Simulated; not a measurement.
**Fixed-spin-moment curve of MnSn2**

The calculation used DFT PBE, scalar-relativistic, plane waves, PAW.

```yaml
crystal:
  lattice:
    - [-3.32300, 3.32300, 2.71250]
    - [3.32300, -3.32300, 2.71250]
    - [3.32300, 3.32300, -2.71250]
  atoms:
    - { symbol: Mn, position: [0.75000, 0.75000, 0.00000] }
    - { symbol: Mn, position: [0.25000, 0.25000, 0.00000] }
    - { symbol: Sn, position: [0.15900, 0.65900, 0.81800] }
    - { symbol: Sn, position: [0.65900, 0.84100, 0.50000] }
    - { symbol: Sn, position: [0.84100, 0.34100, 0.18200] }
    - { symbol: Sn, position: [0.34100, 0.15900, 0.50000] }
```

The plane-wave cutoff is 420 eV. The Γ-centred k-mesh is 8×8×8 and the occupation rule is Gaussian smearing, 0.1 eV.

The total moment of the cell is held at each value, at fixed atoms.

Site moments are spin moments in atom-centred spheres that scale with the neighbour distance.

```
held moment (μB/cell) E above lowest (meV/atom) P (GPa) site moments (μB)
                 0.00                      135.1     -5.6                none over 0.05
                 1.25                      109.1     -4.8  Mn +0.90 (×2), Sn -0.06 (×4)
                 2.50                       53.9     -3.5  Mn +1.65 (×2), Sn -0.10 (×4)
                 3.75                        5.2     -1.8  Mn +2.22 (×2), Sn -0.10 (×4)
                 5.00                        0.0      0.7  Mn +2.69 (×2), Sn -0.07 (×4)
                 6.25                       43.4      3.9                 Mn +3.08 (×2)
                 7.50                          ?        ?                             ?
                 8.75                          ?        ?                             ?
                10.00                          ?        ?                             ?
```

(1) Fill in the withheld rows.

## Answers

(1) The withheld rows:

```json
{"held moment (μB/cell)": "7.50", "E above lowest (meV/atom)": "119.3", "P (GPa)": "7.3", "site moments (μB)": "Mn +3.41 (×2)"}
{"held moment (μB/cell)": "8.75", "E above lowest (meV/atom)": "239.8", "P (GPa)": "11.0", "site moments (μB)": "Mn +3.69 (×2), Sn +0.11 (×4)"}
{"held moment (μB/cell)": "10.00", "E above lowest (meV/atom)": "427.9", "P (GPa)": "14.6", "site moments (μB)": "Mn +3.91 (×2), Sn +0.20 (×4)"}
```

Cost: 9 runs of about 3 core-minutes in all, on AMD EPYC 9R45 (Zen 5) (shared hosts).